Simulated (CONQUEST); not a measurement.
TiSe2 under changes of volume

One of the cells (21.671 Å³/atom); the others are scaled copies at fixed shape and fractional positions:

```
CELL_PARAMETERS angstrom
3.53600 0.00000 0.00000
0.00000 6.00400 0.00000
0.00000 0.00000 6.12453
ATOMIC_POSITIONS crystal
Se 0.00000 0.74480 0.33333
Se 0.50000 0.74480 0.83333
Se 0.00000 0.25520 0.66667
Se 0.50000 0.25520 0.16667
Ti 0.00000 0.00000 0.00000
Ti 0.50000 0.00000 0.50000
```

```yaml
Program: CONQUEST 1.3
Functional: PBE
Potentials_or_basis: PseudoDojo NC PBE, DZ, grid of 40 × 64 × 64 points
k_mesh: 8 × 5 × 5
Occupations: fermi-dirac, width 0.05 eV
Spin: no spin polarisation
```

```tsv
volume (Å³/atom)	energy over the lowest point (meV/atom)	pressure (GPa)	largest force (eV/Å)
20.371	?	?	?
20.804	21.37	6.0	1.016
21.237	8.36	3.7	0.765
21.671	1.45	1.5	0.524
22.104	0.00	-0.4	0.294
22.538	3.36	-2.0	0.086
22.971	11.02	-3.6	0.121
```

**Question.** What does the run at 20.371 Å³/atom give?

**Answer.** Energy over the lowest point 41.06 meV/atom; pressure 8.7 GPa; largest force 1.290 eV/Å.

Worked out: A Birch-Murnaghan fit of order 3 (a polynomial in V^(-2/3)) to the other rows has its minimum at 22.01 Å³/atom with B0 = V·E''(V) = 93 GPa and B' = 5.0 at fixed shape and positions, which overstates the stiffness. It gives 41.26 meV/atom at 20.371 Å³/atom, against the run's 41.06, and -dE/dV = 8.7 GPa, against 8.7.

Energies are extrapolated to zero smearing.

Caveats: the atomic basis is small; this functional lacks dispersion, which binds the layers, so the pressure and a relaxed spacing across them are unreliable; the basis of atomic orbitals isn't converged, which shifts pressures, moduli and gaps; forces of over 1 eV/Å show positions far from the minimum, so gaps and moduli don't describe the material at rest (some runs).

Cost: 7 timed runs behind this (PBE equation of state) needed 96 s to 1.7 min of wall time each (median 1.7 min), on one thread of AMD EPYC 7R43 (Zen 3). Launch command: `Conquest`. The hosts were shared with other jobs.
